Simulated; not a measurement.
Input and command of a calculation (plane waves; scalar-relativistic PAW potentials unless the input names others):

```yaml
crystal:
  lattice:
    - [3.0480829812, -1.804978, 0.1472809677]
    - [3.0480829812, 1.804978, 0.1472809677]
    - [-2.0146035987, 0.0, 3.6691843161]
  atoms:
    - { symbol: O, position: [0.0865729866, 0.0865729866, 0.1464142897], spin: 0.61 }
    - { symbol: O, position: [0.9134270134, 0.9134270134, 0.8535857103], spin: 0.61 }
basis:
  ecutwfc: 420
kpoints:
  mp_grid: { grid: [10, 10, 8] }
hamiltonian:
  xc: pbe
  dispersion: d3bj
scf:
  occupations: { method: gaussian, width: 0.02 }
  mixing: { algorithm: anderson, beta: 0.001, ndim: 1 }
  max_iter: 60
output:
  forces: true
  eigenvalues: true
  stress: true
magnetization:
  spin_polarized: true
```

```bash
dft run input.yaml --threads 1 --pin off --max-ram 2560MiB --backend cpu --events-out ev --progress --plain --runs-dir out
```

Abridged log:
```
Basis set: ecut = 420 eV, 803 PW (Γ), exchange–correlation on 48×48×60 points (8 copies of the dense FFT grid, shifted against one another)
Bands: 11, of which v1, the nominal top of the filled ones, is band 6 counted from 1 (5 counted from 0)
Symmetry: 4 space group operations
k-points: 227 of 800
SCF iter   1: F=—  HF=-1129.747364 eV  |F-HF|=—  |Δ(HF+E_count)|=         —  Δρ=7.12e-2 (↑7.12e-2 ↓3.99e-2) dr2=5.78e-1  dr2_m=9.11e-1  M=2.000 μB ∫|m|=2.002 μB  β_m=1.00  ethr=3.10e-3  ⟨swp⟩=4.8  Hψ=27194  notcnv=0
spin=Collinear: Resta preconditioning applied to the charge; magnetization (m = ρ↑ − ρ↓) channel mixes plain (no charge-response kernel on spin).
SCF iter   2: F=—  HF=-1129.793914 eV  |F-HF|=—  |Δ(HF+E_count)|=   4.66e-2  Δρ=3.63e-2 (↑3.63e-2 ↓2.60e-2) dr2=5.67e-1  dr2_m=2.81e-2  M=2.000 μB ∫|m|=2.024 μB  β_m=1.00  ethr=3.10e-3  ⟨swp⟩=2.0  Hψ=13283  notcnv=0  defer=337
SCF iter   3: F=—  HF=-1129.756858 eV  |F-HF|=—  |Δ(HF+E_count)|=   3.71e-2  Δρ=3.47e-2 (↑3.47e-2 ↓2.64e-2) dr2=5.66e-1  dr2_m=1.21e-2  M=2.000 μB ∫|m|=2.028 μB  β_m=1.00  ethr=3.10e-3  ⟨swp⟩=1.0  Hψ=4657  notcnv=0  defer=337
SCF iter   4: F=—  HF=-1129.750845 eV  |F-HF|=—  |Δ(HF+E_count)|=   6.01e-3  Δρ=3.45e-2 (↑3.45e-2 ↓2.64e-2) dr2=5.64e-1  dr2_m=1.08e-2  M=2.000 μB ∫|m|=2.029 μB  β_m=1.00  ethr=3.10e-3  ⟨swp⟩=1.0  Hψ=4657  notcnv=0  defer=337
SCF iter   5: F=—  HF=-1129.750414 eV  |F-HF|=—  |Δ(HF+E_count)|=   4.31e-4  Δρ=3.44e-2 (↑3.44e-2 ↓2.64e-2) dr2=5.62e-1  dr2_m=1.06e-2  M=2.000 μB ∫|m|=2.029 μB  β_m=1.00  ethr=3.10e-3  ⟨swp⟩=1.0  Hψ=4657  notcnv=0  defer=337
SCF iter   6: F=—  HF=-1129.750633 eV  |F-HF|=—  |Δ(HF+E_count)|=   2.19e-4  Δρ=3.44e-2 (↑3.44e-2 ↓2.63e-2) dr2=5.61e-1  dr2_m=1.05e-2  M=2.000 μB ∫|m|=2.029 μB  β_m=1.00  ethr=3.10e-3  ⟨swp⟩=1.0  Hψ=4657  notcnv=0  defer=337
SCF iter   7: F=—  HF=-1129.750978 eV  |F-HF|=—  |Δ(HF+E_count)|=   3.46e-4  Δρ=3.44e-2 (↑3.44e-2 ↓2.63e-2) dr2=5.59e-1  dr2_m=1.05e-2  M=2.000 μB ∫|m|=2.029 μB  β_m=1.00  ethr=3.10e-3  ⟨swp⟩=1.0  Hψ=4657  notcnv=0  defer=337
SCF iter   8: F=—  HF=-1129.751341 eV  |F-HF|=—  |Δ(HF+E_count)|=   3.63e-4  Δρ=3.43e-2 (↑3.43e-2 ↓2.63e-2) dr2=5.58e-1  dr2_m=1.05e-2  M=2.000 μB ∫|m|=2.029 μB  β_m=1.00  ethr=3.10e-3  ⟨swp⟩=1.0  Hψ=4657  notcnv=0  defer=337
   ...
SCF iter  53: F=—  HF=-1129.764911 eV  |F-HF|=—  |Δ(HF+E_count)|=   2.47e-4  Δρ=3.23e-2 (↑3.23e-2 ↓2.51e-2) dr2=4.99e-1  dr2_m=8.33e-3  M=2.000 μB ∫|m|=2.030 μB  β_m=0.00  ethr=3.10e-3  ⟨swp⟩=1.0  Hψ=4657  notcnv=0  defer=337
SCF iter  54: F=—  HF=-1129.765158 eV  |F-HF|=—  |Δ(HF+E_count)|=   2.47e-4  Δρ=3.22e-2 (↑3.22e-2 ↓2.51e-2) dr2=4.97e-1  dr2_m=8.27e-3  M=2.000 μB ∫|m|=2.030 μB  β_m=0.00  ethr=3.10e-3  ⟨swp⟩=1.0  Hψ=4657  notcnv=0  defer=337
SCF iter  55: F=—  HF=-1129.765405 eV  |F-HF|=—  |Δ(HF+E_count)|=   2.47e-4  Δρ=3.22e-2 (↑3.22e-2 ↓2.50e-2) dr2=4.96e-1  dr2_m=8.20e-3  M=2.000 μB ∫|m|=2.030 μB  β_m=0.00  ethr=3.10e-3  ⟨swp⟩=1.0  Hψ=4657  notcnv=0  defer=337
SCF iter  56: F=—  HF=-1129.765653 eV  |F-HF|=—  |Δ(HF+E_count)|=   2.48e-4  Δρ=3.21e-2 (↑3.21e-2 ↓2.50e-2) dr2=4.95e-1  dr2_m=8.14e-3  M=2.000 μB ∫|m|=2.030 μB  β_m=0.00  ethr=3.10e-3  ⟨swp⟩=1.0  Hψ=4657  notcnv=0  defer=337
SCF iter  57: F=—  HF=-1129.765901 eV  |F-HF|=—  |Δ(HF+E_count)|=   2.48e-4  Δρ=3.21e-2 (↑3.21e-2 ↓2.50e-2) dr2=4.94e-1  dr2_m=8.08e-3  M=2.000 μB ∫|m|=2.030 μB  β_m=0.00  ethr=3.10e-3  ⟨swp⟩=1.0  Hψ=4657  notcnv=0  defer=337
SCF iter  58: F=—  HF=-1129.766163 eV  |F-HF|=—  |Δ(HF+E_count)|=   2.62e-4  Δρ=3.20e-2 (↑3.20e-2 ↓2.50e-2) dr2=4.92e-1  dr2_m=8.02e-3  M=2.000 μB ∫|m|=2.030 μB  β_m=0.00  ethr=3.10e-3  ⟨swp⟩=3.0  Hψ=14980  notcnv=0
SCF iter  59: F=—  HF=-1129.766412 eV  |F-HF|=—  |Δ(HF+E_count)|=   2.49e-4  Δρ=3.20e-2 (↑3.20e-2 ↓2.49e-2) dr2=4.91e-1  dr2_m=7.96e-3  M=2.000 μB ∫|m|=2.030 μB  β_m=0.00  ethr=3.10e-3  ⟨swp⟩=1.5  Hψ=13925  notcnv=0
SCF iter  60: F=—  HF=-1129.766665 eV  |F-HF|=—  |Δ(HF+E_count)|=   2.52e-4  Δρ=3.19e-2 (↑3.19e-2 ↓2.49e-2) dr2=4.90e-1  dr2_m=7.90e-3  M=2.000 μB ∫|m|=2.030 μB  β_m=0.00  ethr=3.10e-3  ⟨swp⟩=1.5  Hψ=15444  notcnv=0
```

Task: Find the fault.

Result: The fault is mixing far too weak (scf.mixing: not typed → {"algorithm": "anderson", "beta": 0.001, "ndim": 1}, the first being the value of the sound run). Setting it back cures it. The log, from which this was withheld above, says: «Error: did not converge after 60 iterations: dr2 = 4.90e-1 (threshold 1.00e-7), under the density mixer `anderson`; raise `scf.max_iter`, which need not help a stalled SCF, or adjust the mixing (`scf.mixing`) or, under a smearing, its width (`scf.occupations.width`, in either direction: another width is another result); this SCF holds its density and magnetisation to the symmetry operations that it keeps …» The run stopped without converging. A reference run on usual settings, whose relaxation ended at this geometry, converged, and the end of its own relaxation has pressure 0.01 GPa, largest force 0.004 eV/Å, gap on the mesh 1.67 eV.

Time: 19 s on 1 thread of Intel(R) Xeon(R) 6975P-C (Granite Rapids), on a shared host, peak memory 0.42 GiB.